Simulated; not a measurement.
A plane-wave DFT run (scalar-relativistic PAW potentials unless the input names others): input and command.

```yaml
crystal:
  lattice:
    - [18.4, 0.0, 0.0]
    - [0.0, 18.6, 0.0]
    - [0.0, 0.0, 2.7253799202]
  atoms:
    - { symbol: Ta, position: [0.3891354385, 0.3681248452, -0.0305572834] }
    - { symbol: Ta, position: [0.3891354385, 0.6318751548, -0.0305572834] }
    - { symbol: Ta, position: [0.3135157048, 0.5, 0.7099103833] }
    - { symbol: Ta, position: [0.607226099, 0.2590883681, -0.0152758437] }
    - { symbol: Ta, position: [0.6052180103, 0.5, -0.0142632254] }
    - { symbol: Ta, position: [0.5347408721, 0.3766205269, 0.6645586433] }
    - { symbol: Ta, position: [0.607226099, 0.7409116319, -0.0152758437] }
    - { symbol: Ta, position: [0.5347408721, 0.6233794731, 0.6645586433] }
    - { symbol: Ta, position: [0.7450344844, 0.5, 0.6419120551] }
    - { symbol: Ta, position: [0.254933565, 0.3784920185, 0.3419125936] }
    - { symbol: Ta, position: [0.254933565, 0.6215079815, 0.3419125936] }
    - { symbol: Ta, position: [0.4712931001, 0.2536417492, 0.3896636312] }
    - { symbol: Ta, position: [0.4602085884, 0.5, 0.3277924497] }
    - { symbol: Ta, position: [0.4712931001, 0.7463582508, 0.3896636312] }
    - { symbol: Ta, position: [0.6806825313, 0.3766102985, 0.3170224277] }
    - { symbol: Ta, position: [0.6806825313, 0.6233897015, 0.3170224277] }
basis:
  ecutwfc: 420
kpoints:
  mp_grid: { grid: [1, 1, 19] }
hamiltonian:
  xc: pbesol
scf:
  max_iter: 80
output:
  forces: true
  eigenvalues: true
  stress: true
```

```bash
dft run input.yaml --threads 4 --pin off --max-ram 11264MiB --backend cpu --events-out ev --progress --plain --runs-dir out
```

Will this input run?

The program refuses it, because of no occupation method (scf.occupations: {"method": "gaussian", "width": 0.05} → not typed). With the sound run's settings it is accepted.

Abridged log:
```
Error: YAML parse error: `scf.occupations.method` is required: fixed only where the cell keeps a band gap throughout the run, explicit beside scf.occupations.values (under evaluate: without them), else a smearing such as fermi_dirac (scf.occupations.width is optional; its entry in the input reference gives the default)
```